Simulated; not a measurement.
The system is LaBi.

```
Bi La
1.0
     0.00000    3.28250    3.28250
     3.28250    0.00000    3.28250
     3.28250    3.28250    0.00000
Bi La
1 1
Cartesian
  3.2825 3.2825 3.2825
  0.0000 0.0000 0.0000
```

Program: an electronic-structure code. Alike in all runs: task band structure; potentials or basis built-in PAW; cell as given; smearing fermi-dirac 0.05 eV.

**Question.** Order these runs on this cell by their pressure, lowest first.
A. level BLYP; spin off; k mesh 7 × 7 × 7; cutoff (eV) 420
B. level r2SCAN; spin SOC, no magnetisation; k mesh 5 × 5 × 5; cutoff (eV) 500
C. level PBEsol; spin SOC, no magnetisation; k mesh 5 × 5 × 5; cutoff (eV) 420

**Answer.** C (-0.5 GPa), B (2.0 GPa), A (5.4 GPa).

Caveats: the PAW data sets come from PBE, with cores solved anew for the run's functional, which leaves a small shift of forces and pressure; the magnetic or orbital state may not be the lowest (some runs); the potentials were made for another functional, which shifts forces and pressure (some runs).

Not every run made on this cell is shown here.

Time and hardware: 3 timed runs behind this (inputs of 2 atoms) took 3.4 to 86 s of wall time each, on 2 threads of Arm Neoverse V1. The hosts were shared with other jobs. The program was a development build.
